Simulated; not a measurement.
**NaI: the effect of target pressure**

NaI:

```
CELL_PARAMETERS angstrom
0.00000 3.23640 3.23640
3.23640 0.00000 3.23640
3.23640 3.23640 0.00000
ATOMIC_POSITIONS crystal
I 0.50000 0.50000 0.50000
Na 0.00000 0.00000 0.00000
```

Alike in all runs:

```yaml
Program: an electronic-structure code
Task: relaxation of cell and atoms
Functional: PBEsol
Potentials_or_basis: all-electron LAPW, scalar-relativistic
Basis_error_allowed: 0.001 eV/atom
k_mesh: 7 × 7 × 7
Occupations: fermi-dirac, width 0.05 eV
Spin: no spin polarisation
```

Each run relaxes the cell or the atoms first.

Task: One run gave: relaxed volume 21.45 Å³/atom; gap on the mesh 4.15 eV. Which target pressure did it use?
A. 20 GPa
B. 0 GPa
C. 10 GPa
D. 5 GPa
E. 30 GPa

Result: A.

```csv
target pressure,relaxed volume (Å³/atom),gap on the mesh (eV)
0 GPa,32.80,3.60
5 GPa,27.22,4.20
10 GPa,24.51,4.64
20 GPa,21.45,4.15
30 GPa,19.59,3.72
```

Caveats: spin-orbit coupling is left out, which moves the levels of the heavy elements; an odd mesh through Γ misses points on the zone boundary, where band edges often lie; the volume moved by over 15 % (some runs).

Run times: 5 timed runs behind this (PBEsol cell relaxation; inputs of 2 atoms) took 9.2 to 16 s of wall time each (median 13 s), on one thread of Arm Neoverse V2. The hosts were shared, so the times are rough. The program was a development build.
